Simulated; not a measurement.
## How much does the functional matter for the cell of SrCuO2?

The starting cell is an entry of the Crystallography Open Database (1970):

```
Sr Cu O
1.0
     1.78250   -8.16300    0.00000
     1.78250    8.16300    0.00000
     0.00000    0.00000    3.92100
Sr Cu O
2 2 4
Direct
  0.66860 0.33140 0.25000
  0.33140 0.66860 0.75000
  0.93900 0.06100 0.25000
  0.06100 0.93900 0.75000
  0.05500 0.94500 0.25000
  0.94500 0.05500 0.75000
  0.82200 0.17800 0.25000
  0.17800 0.82200 0.75000
```

Atoms and cell were relaxed at zero pressure with plane-wave PAW DFT (one set of PAW datasets, made under PBE, for all functionals; 420 eV; 6×6×5 Γ-centred mesh, fermi-dirac occupations of width 0.100 eV; no spin polarisation, no spin-orbit coupling, no dispersion correction), keeping the symmetry (Cmcm, No. 63).

**Question.** What cells and energies do LDA, PBEsol, PBE give?

**Answer.** The relaxed conventional cells:

| functional | a (Å) | b (Å) | c (Å) | volume (Å³/atom) | formation energy (eV/atom) |
| --- | --- | --- | --- | --- | --- |
| LDA | 3.518 | 15.911 | 3.852 | 13.48 | -2.004 |
| PBEsol | 3.573 | 16.071 | 3.906 | 14.02 | -1.774 |
| PBE | 3.651 | 16.257 | 3.974 | 14.74 | -1.707 |
| the entry | 3.565 | 16.326 | 3.921 | 14.26 | – |

LDA gives the smallest volume and PBE the largest, 9.4 % more, the usual order, since LDA overbinds and PBE's gradient terms loosen the lattice. Against the entry's volume: LDA -5.5 %, PBEsol -1.7 %, PBE +3.4 %; PBEsol comes nearest. The formation energies span 0.30 eV an atom, lowest under LDA.

Caveats: each relaxation keeps the start's symmetry, so a distorted cell may lie lower; computed cells are at 0 K with fixed nuclei, while the entry holds thermal expansion, often some tenths of a per cent in volume and more in soft crystals; formation energies are at zero smearing against the elements' usual phases under the same functional, gases as free molecules, uncorrected; no spin was allowed, so a state with moments may lie lower.

Cost: 4 timed runs behind this (inputs of 8 atoms) took 46 to 58 s of wall time each, on 2 threads of Intel Xeon Platinum 8488C (Sapphire Rapids). Launch command: `dft run input.yaml --threads 2 --pin off --max-ram 5632MiB --backend cpu --events-out ev --progress --plain --runs-dir out`. The hosts were shared, and the program was a development build.
